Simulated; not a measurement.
AlRu:

```
Ru Al
1.0
     2.99160    0.00000    0.00000
     0.00000    2.99160    0.00000
     0.00000    0.00000    2.99160
Ru Al
1 1
Direct
  0.50000 0.50000 0.50000
  0.00000 0.00000 0.00000
```

Base run:

```yaml
Program: an electronic-structure code
Functional: PBE
Potentials_or_basis: all-electron LAPW, scalar-relativistic
Cutoff: 241 eV
Density_cutoff: 963 eV
Basis_error_allowed: 0.001 eV/atom
k_mesh: 9 × 9 × 9
Occupations: fermi-dirac, width 0.05 eV
Spin: no spin polarisation
```

Its results: pressure 2.5 GPa.

Q: After a change of settings the same cell gave: pressure -3.4 GPa. Which change was it?
A. functional from PBE to LDA; occupations from fermi-dirac, width 0.05 eV to gaussian, width 0.1 eV
B. functional from PBE to LDA
C. functional from PBE to PBEsol
D. occupations from fermi-dirac, width 0.05 eV to gaussian, width 0.1 eV

A: C.

PBEsol binds more tightly than PBE, so the same cell stands under less pressure.

Not every run made on this cell is shown here.

Cost: 6 timed runs behind this (inputs of 2 atoms) took 5.3 to 25 s of wall time each (median 16 s), on one thread of various AMD EPYC, Arm Neoverse and Intel Xeon processors. The hosts were shared, so the times are rough. The program was a development build.
